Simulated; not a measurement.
The system is Ta2O5.

```
Ta O
1.0
     3.67700    0.00000    0.00000
     0.00000    3.89700    0.00000
     0.00000    0.00000    6.21700
Ta O
2 5
Direct
  0.00000 0.00000 0.00000
  0.50000 0.00000 0.50000
  0.00000 0.50000 0.00000
  0.50000 0.00000 0.00000
  0.50000 0.50000 0.50000
  0.00000 0.00000 0.68100
  0.00000 0.00000 0.31900
```

Base run:

| Quantity | Value |
| --- | --- |
| Program | unnamed code |
| Functional | PBE |
| Potentials or basis | built-in PAW |
| Cutoff | 420 eV (not typed: the program's choice for these potentials) |
| k mesh | 7 × 7 × 5 |
| Occupations | fermi-dirac, width 0.05 eV |
| Spin | spin-orbit coupling, no magnetisation |

Its results: band gap on the k mesh 0.27 eV, indirect (least direct gap 0.55 eV); pressure 8.3 GPa; largest force 0.837 eV/Å.

Question: The run is repeated on the same cell with these changes: cutoff from 420 eV (not typed: the program's choice for these potentials) to 350 eV; spin from spin-orbit coupling, no magnetisation to no spin polarisation; potential files from those of the base run to others of the same set. What comes out?

Answer: Band gap on the k mesh 0.36 eV, indirect (least direct gap 0.54 eV); pressure 8.5 GPa; largest force 0.846 eV/Å.

Spin-orbit coupling splits the band edges, which narrows the gap.

Caveats: the k mesh misses the band edges, so the gap on the mesh is wider than the one along the path (some runs); odd divisions of the mesh miss points on the zone boundary, where band edges often lie, so the gap on the mesh can be too wide (some runs); the pressure holds a Pulay correction of +6.7 GPa for the finite cutoff (some runs); spin-orbit coupling is left out, which moves the levels of the heavy elements (some runs); the cutoff lies under the one recommended for these potentials (some runs).

Wall-clock times with 7 atoms in the input: PBE single point, 1.8 s; PBE band structure with spin-orbit coupling, 79 s. They ran on 4 threads of Arm Neoverse V2. Launch command: `dft run input.yaml --threads 4 --pin off --max-ram 11264MiB --backend cpu --events-out ev --progress --plain --runs-dir out`. Each time covers all that its run computed. The hosts were shared, and the program was a development build.
